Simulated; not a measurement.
## Sensitivity of the gradients in Na₂P₃HO₉ to the input

Cell: a computed structure from the Materials Project (it need not be an observed phase), taken as it stands.

```cif
data_Na2P3HO9
_symmetry_space_group_name_H-M 'P-1'
_symmetry_Int_Tables_number 2
_cell_length_a 6.7886
_cell_length_b 7.2691
_cell_length_c 7.8567
_cell_angle_alpha 92.318
_cell_angle_beta 102.526
_cell_angle_gamma 90.003
loop_
_atom_site_label
_atom_site_type_symbol
_atom_site_symmetry_multiplicity
_atom_site_Wyckoff_symbol
_atom_site_fract_x
_atom_site_fract_y
_atom_site_fract_z
Na1 Na 2 i 0.5849 0.6429 0.8454
Na3 Na 2 i 0.0879 0.6535 0.8532
H H 2 i 0.7964 0.9797 0.8216
P7 P 2 i 0.0954 0.1615 0.7776
P9 P 2 i 0.5367 0.1698 0.7760
P11 P 2 i 0.7669 0.3622 0.5522
O13 O 2 i 0.1248 0.3107 0.9189
O15 O 2 i 0.5852 0.3152 0.9190
O17 O 2 i 0.6398 0.9803 0.8208
O19 O 2 i 0.0091 0.9784 0.8114
O21 O 2 i 0.3053 0.1157 0.7158
O23 O 2 i 0.9652 0.2314 0.5955
O25 O 2 i 0.5898 0.2273 0.5980
O27 O 2 i 0.7939 0.5280 0.6739
O29 O 2 i 0.2843 0.6226 0.6406
```

One atom of each set is listed.

Reference run. The numbers come from a DFT calculation (PBE, plane waves and PAW, scalar-relativistic, 420 eV cutoff, Γ-centred 3×3×3 k-points, Fermi–Dirac smearing 0.02 eV).

Q: The input is changed as follows: `scf.occupations`: {method: fermi_dirac, width: 0.02} → {method: fixed}; `scf.max_iter`: not typed → 100. What happens to V_zz (10²¹ V/m²) and η?

A: 

```
site  V_zz reference  η reference  V_zz changed  η changed
 Na1            0.87         0.28          0.87       0.28
 Na3            0.34         0.20          0.34       0.20
   H            1.47         0.28          1.47       0.28
  P7           -7.26         0.53         -7.26       0.53
  P9           -4.80         0.38         -4.80       0.38
 P11           -9.07         0.54         -9.07       0.54
 O13            8.49         0.20          8.49       0.20
 O15            8.25         0.15          8.25       0.15
 O17           11.14         0.88         11.14       0.88
 O21           14.40         0.28         14.40       0.28
 O27            8.55         0.13          8.55       0.13
 O29            8.63         0.17          8.63       0.17
```

All printed values agree. The table leaves out 3 of the 15 sites, with |V_zz| up to 13.69; their tensors move by 0.01 at most along any direction. The gap of 5.3 eV is far wider than the smearing, so the levels stay full or empty whatever the smearing's form; with a small gap this would fail. SCF iterations: 8 and 8. The changed input holds fixed occupations, which suit only a cell with a gap, which doesn't reach the result here.

Cost: two timed runs behind this (inputs of 30 atoms) took 38 s of wall time each, on one thread of Intel Xeon 6975P-C (Granite Rapids). Launch command: `dft run input.yaml --threads 1 --pin off --max-ram 2560MiB --backend cpu --events-out ev --progress --plain --runs-dir out`. The hosts were shared, so the times are rough. The program was a development build.
